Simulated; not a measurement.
Crystal: BaZn2As2.

```
CELL_PARAMETERS angstrom
-2.05379 2.05379 6.81097
2.05379 -2.05379 6.81097
2.05379 2.05379 -6.81097
ATOMIC_POSITIONS crystal
Ba 0.00000 0.00000 0.00000
As 0.36139 0.36139 0.00000
As 0.63861 0.63861 0.00000
Zn 0.25000 0.75000 0.50000
Zn 0.75000 0.25000 0.50000
```

The cell is a database's computed one.

Base run:

```yaml
Program: an electronic-structure code
Functional: LDA
Potentials_or_basis: all-electron LAPW, scalar-relativistic
Cutoff: 263 eV (chosen from the basis error)
Basis_error_allowed: 0.002 eV/atom
k_mesh: 9 × 9 × 9
Occupations: fermi-dirac, width 0.05 eV
Spin: no spin polarisation
```

Its results: pressure -3.6 GPa; largest force 0.031 eV/Å.

**Question.** The run is repeated on the same cell with these changes: functional from LDA to PBEsol. What comes out?

**Answer.** Pressure -1.5 GPa; largest force 0.207 eV/Å.

PBEsol binds less tightly than LDA, so the same cell stands under more pressure.

Wall times with 5 atoms in the input: PBEsol band structure, 1.9 min; LDA band structure, 2 min. They ran on 4 threads of Intel Xeon at 2.5 GHz (Skylake/Cascade Lake). Each time covers all that its run computed. The hosts were shared, so the times are rough. The program was a development build.
